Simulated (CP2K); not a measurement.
# MoPt under changes of volume

One of the cells (15.605 Å³/atom); the others are scaled copies at fixed shape and fractional positions:

```
Pt Mo
1.0
     2.82147    0.00000    0.00000
    -1.41074    2.44347    0.00000
     0.00000    0.00000    4.52709
Pt Mo
1 1
Direct
  0.33333 0.66667 0.50000
  0.66667 0.33333 0.00000
```

The cell comes from a database or a generator and needn't be the stable form of this composition.

| Property | Result |
| --- | --- |
| Program | CP2K 2026.2 |
| Functional | PBE |
| Potentials or basis | POTENTIAL_UZH Pt GTH-PBE-q18, Mo GTH-PBE-q14; TZVP-MOLOPT-PBE-GTH basis |
| Density cutoff | 6123 eV |
| k mesh | 11 × 11 × 6 |
| Occupations | fermi-dirac, width 0.05 eV |
| Spin | no spin polarisation |

```csv
volume (Å³/atom),energy over the lowest point (meV/atom),pressure (GPa)
14.669,?,?
14.981,18.17,10.8
15.293,3.33,4.6
15.605,0.00,-1.0
15.917,6.89,-5.9
16.230,22.87,-10.3
16.542,46.92,-14.2
```

Problem. What does the run at 14.669 Å³/atom give?

Solution. Energy over the lowest point 45.94 meV/atom; pressure 17.9 GPa.

Worked out: A Birch-Murnaghan fit of order 3 (a polynomial in V^(-2/3)) to the other rows has its minimum at 15.55 Å³/atom with B0 = V·E''(V) = 267 GPa and B' = 4.9 at fixed shape and positions, which overstates the stiffness. It gives 45.94 meV/atom at 14.669 Å³/atom, against the run's 45.94, and -dE/dV = 17.9 GPa, against 17.9.

Energies are extrapolated to zero smearing.

Caveats: the basis of atomic orbitals isn't converged, which shifts pressures, moduli and gaps.

Run times: 7 timed runs behind this (PBE single point; inputs of 2 atoms) took 80 s to 2.1 min of wall time each (median 1.9 min), on one thread of Arm Neoverse V2. Launch command: `OMP_NUM_THREADS=1 cp2k.psmp -i mopt_eos.inp -o mopt_eos.out`. The hosts were shared with other jobs, which can slow a run.
